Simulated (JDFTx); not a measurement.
# LiBr (Fm-3m) in JDFTx: single point with PBEsol

Aim: the single point of LiBr with PBEsol.

Everything below comes from runs of JDFTx 1.7.0 (patched build). Logs are shortened: lines on timing, memory, paths and dates and some standing lists are left out, and cuts for length are marked. The log counts tension as positive stress, the text compression.

## (1) The crystal as given

The structure is cubic, space group Fm-3m (No. 225). Conventional cell: a = 5.501 Å, b = 5.501 Å, c = 5.501 Å, α = 90.00°, β = 90.00°, γ = 90.00°. Br (site symmetry m-3m) is surrounded by 6 Li at 2.75 Å. Li (site symmetry m-3m) is surrounded by 6 Br at 2.75 Å.

## (2) Single point, PBEsol

Input file LiBr.in:

```
lattice Face-Centered Cubic 10.3959503294
coords-type Lattice
ion Br     0.5000000000     0.5000000000     0.5000000000 1
ion Li     0.0000000000     0.0000000000     0.0000000000 1

ion-species pseudo/Br.upf
ion-species pseudo/Li.upf
elec-cutoff 37 296
elec-ex-corr gga-PBEsol
kpoint-folding 8 8 8
elec-smearing Fermi 0.0018374661
elec-n-bands 10
electronic-SCF nIterations 100 energyDiffThreshold 1e-09
electronic-minimize nIterations 30 energyDiffThreshold 1e-7
converge-empty-states yes
forces-output-coords Cartesian

dump-name run.$VAR
dump End Ecomponents EigStats BandEigs Kpoints Forces Stress ElecDensity Dtot KEdensity
```

Potentials or basis: PseudoDojo-SR-PBEsol-0.4.1-standard with smoothed tails.

The run is started by

```console
$ jdftx -c 2 -i LiBr.in -o LiBr.out
```

The log of the run:

```text
*************** JDFTx 1.7.0 (patched build) ***************

Input parsed successfully to the following command list (including defaults):
[... the input with its defaults ...]

---------- Setting up symmetries ----------

Found 48 point-group symmetries of the bravais lattice
Found 48 space-group symmetries with basis
Applied RMS atom displacement 0 bohrs to make symmetries exact.

---------- Initializing the Grid ----------
R =
[            0      5.19798      5.19798  ]
[      5.19798            0      5.19798  ]
[      5.19798      5.19798            0  ]
unit cell volume = 280.888
G =
[  -0.604388   0.604388   0.604388  ]
[   0.604388  -0.604388   0.604388  ]
[   0.604388   0.604388  -0.604388  ]
Minimum fftbox size, Smin = [  60  60  60  ]
Chosen fftbox size, S = [  60  60  60  ]

---------- Initializing tighter grid for wavefunction operations ----------
R =
[            0      5.19798      5.19798  ]
[      5.19798            0      5.19798  ]
[      5.19798      5.19798            0  ]
unit cell volume = 280.888
G =
[  -0.604388   0.604388   0.604388  ]
[   0.604388  -0.604388   0.604388  ]
[   0.604388   0.604388  -0.604388  ]
Minimum fftbox size, Smin = [  44  44  44  ]
Chosen fftbox size, S = [  48  48  48  ]

---------- Exchange Correlation functional ----------
Initalized PBEsol GGA exchange.
Initalized PBEsol GGA correlation.

---------- Setting up pseudopotentials ----------
Width of ionic core gaussian charges (only for fluid interactions / plotting) set to 0

Reading pseudopotential file 'pseudo/Br.upf':
  'Br' pseudopotential, 'PBESOL' functional
  Generated using ONCVPSP code by D. R. Hamann
  7 valence electrons, 2 orbitals, 6 projectors, 1001 radial grid points, with lMax = 2
    4S    l: 0   occupation:  2.0   eigenvalue: -0.739906
    4P    l: 1   occupation:  5.0   eigenvalue: -0.288675
  Core radius for overlap checks: 1.88 bohrs.

Reading pseudopotential file 'pseudo/Li.upf':
  'Li' pseudopotential, 'PBESOL' functional
  Generated using ONCVPSP code by D. R. Hamann
  3 valence electrons, 2 orbitals, 4 projectors, 1001 radial grid points, with lMax = 1
    1S    l: 0   occupation:  2.0   eigenvalue: -1.887917
    2S    l: 0   occupation:  1.0   eigenvalue: -0.103704
  Core radius for overlap checks: 1.34 bohrs.

Initialized 2 species with 2 total atoms.

Folded 1 k-points by 8x8x8 to 512 k-points.

---------- Setting up k-points, bands, fillings ----------
Reduced to 29 k-points under symmetry.
Computing the number of bands and number of electrons
Calculating initial fillings.
nElectrons:  10.000000   nBands: 10   nStates: 29

----- Setting up reduced wavefunction bases (one per k-point) -----
average nbasis = 3019.205 , ideal nbasis = 3019.459

---------- Setting up ewald sum ----------
Optimum gaussian width for ewald sums = 2.360830 bohr.
Real space sum over 1331 unit cells with max indices [  5  5  5  ]
Reciprocal space sum over 2197 terms with max indices [  6  6  6  ]

---------- Allocating electronic variables ----------
Initializing wave functions:  linear combination of atomic orbitals
Note: number of bands (10) exceeds available atomic orbitals (6)
Br pseudo-atom occupations:   s ( 2 )  p ( 5 )
Li pseudo-atom occupations:   s ( 2 1 )
	FillingsUpdate:  mu: +0.224687600  nElectrons: 10.000000
LCAOMinimize: Iter:   0  F: -20.7855372481541636  |grad|_K:  1.876e-03  alpha:  1.000e+00
	FillingsUpdate:  mu: +0.218930090  nElectrons: 10.000000
LCAOMinimize: Iter:   1  F: -20.7892199130444268  |grad|_K:  2.230e-05  alpha:  7.041e-01  linmin:  1.611e-01  cgtest: -3.514e-01
	FillingsUpdate:  mu: +0.218950174  nElectrons: 10.000000
LCAOMinimize: Iter:   2  F: -20.7892205007300994  |grad|_K:  8.066e-06  alpha:  9.489e-01  linmin: -7.086e-04  cgtest:  3.832e-01
LCAOMinimize: Encountered beta<0, resetting CG.
	FillingsUpdate:  mu: +0.218973487  nElectrons: 10.000000
LCAOMinimize: Iter:   3  F: -20.7892205659931300  |grad|_K:  1.322e-07  alpha:  6.918e-01  linmin: -8.742e-04  cgtest:  2.129e-03
LCAOMinimize: Converged (|Delta F|<1.000000e-06 for 2 iters).

-------- Electronic minimization -----------
Will mix electronic density at each iteration.
	FillingsUpdate:  mu: +0.218973487  nElectrons: 10.000000
	FillingsUpdate:  mu: +0.200192395  nElectrons: 10.000000
SCF: Cycle:  0   F: -20.811740130351346   dF: -2.252e-02   |Residual|: 5.865e-02   |deigs|: 1.907e-01
	FillingsUpdate:  mu: +0.196033295  nElectrons: 10.000000
SCF: Cycle:  1   F: -20.816278733792657   dF: -4.539e-03   |Residual|: 2.060e-02   |deigs|: 1.100e-02
	FillingsUpdate:  mu: +0.193630983  nElectrons: 10.000000
SCF: Cycle:  2   F: -20.816975459423407   dF: -6.967e-04   |Residual|: 5.035e-03   |deigs|: 5.757e-03
	FillingsUpdate:  mu: +0.193152437  nElectrons: 10.000000
SCF: Cycle:  3   F: -20.816979311228479   dF: -3.852e-06   |Residual|: 7.637e-04   |deigs|: 1.494e-03
	FillingsUpdate:  mu: +0.193124423  nElectrons: 10.000000
SCF: Cycle:  4   F: -20.816979724597523   dF: -4.134e-07   |Residual|: 3.375e-04   |deigs|: 2.303e-04
	FillingsUpdate:  mu: +0.193174349  nElectrons: 10.000000
SCF: Cycle:  5   F: -20.816979804360606   dF: -7.976e-08   |Residual|: 4.063e-05   |deigs|: 8.689e-05
	FillingsUpdate:  mu: +0.193182045  nElectrons: 10.000000
SCF: Cycle:  6   F: -20.816979815387754   dF: -1.103e-08   |Residual|: 2.292e-05   |deigs|: 4.151e-05
	FillingsUpdate:  mu: +0.193189878  nElectrons: 10.000000
SCF: Cycle:  7   F: -20.816979818681901   dF: -3.294e-09   |Residual|: 4.272e-06   |deigs|: 3.405e-05
	FillingsUpdate:  mu: +0.193189607  nElectrons: 10.000000
SCF: Cycle:  8   F: -20.816979819590951   dF: -9.091e-10   |Residual|: 1.516e-06   |deigs|: 3.195e-05
	FillingsUpdate:  mu: +0.193189784  nElectrons: 10.000000
SCF: Cycle:  9   F: -20.816979819934510   dF: -3.436e-10   |Residual|: 6.165e-07   |deigs|: 3.635e-05
SCF: Converged (|Delta E|<1.000000e-09 for 2 iters).

Setting wave functions to eigenvectors of Hamiltonian
Converging empty states (this may take a while): |deigs|: 5.003e-04

# Stress tensor in Cartesian coordinates [Eh/a0^3]:
[  4.44567e-05            0            0  ]
[            0  4.44567e-05            0  ]
[            0            0  4.44567e-05  ]

# Ionic positions in lattice coordinates:
ion Br   0.500000000000000   0.500000000000000   0.500000000000000 1
ion Li   0.000000000000000   0.000000000000000   0.000000000000000 1

# Forces in Cartesian coordinates:
force Br   0.000000000000000  -0.000000000000000  -0.000000000000000 1
force Li  -0.000000000000000   0.000000000000000  -0.000000000000000 1

# Energy components:
   Eewald =      -14.9909710794173776
       EH =        3.2489953120277413
     Eloc =      -11.7306357473835501
      Enl =       -2.2623170086662974
      Exc =       -6.8072122908193542
 Exc_core =        2.1674715996969351
       KE =        9.5576893946273938
-------------------------------------
     Etot =      -20.8169798199345095
       TS =        0.0000000000000001
-------------------------------------
        F =      -20.8169798199345095

IonicMinimize: Iter:   0  F: -20.816979819934510  |grad|_K:        nan
IonicMinimize: None of the convergence criteria satisfied after 0 iterations.

#--- Lowdin population analysis ---
# oxidation-state Br -0.564
# oxidation-state Li +0.633

Dumping 'run.eigStats' ...
	eMin: -1.534546 at state 0 ( [ +0.000000 +0.000000 +0.000000 ] spin 0 )
	HOMO: +0.071042 at state 0 ( [ +0.000000 +0.000000 +0.000000 ] spin 0 )
	mu  : +0.193190
	LUMO: +0.246153 at state 0 ( [ +0.000000 +0.000000 +0.000000 ] spin 0 )
	eMax: +0.582398 at state 28 ( [ +0.250000 +0.500000 -0.250000 ] spin 0 )
	HOMO-LUMO gap: +0.175111
	Optical gap  : +0.175111 at state 0 ( [ +0.000000 +0.000000 +0.000000 ] spin 0 )
Done!
[note: mu as printed may lie anywhere between the filled and the empty levels]
```

Run time: 38 s. Hardware: 2 threads of Arm Neoverse V1, shared host; peak memory 0.11 GiB.

What came out:

| Quantity | Value |
| --- | --- |
| Free energy | -566.4589 eV |
| Pressure | -1.3 GPa |
| Band gap on the k mesh | 4.77 eV, direct |
| Loewdin charges | Br -0.56; Li +0.63 e |
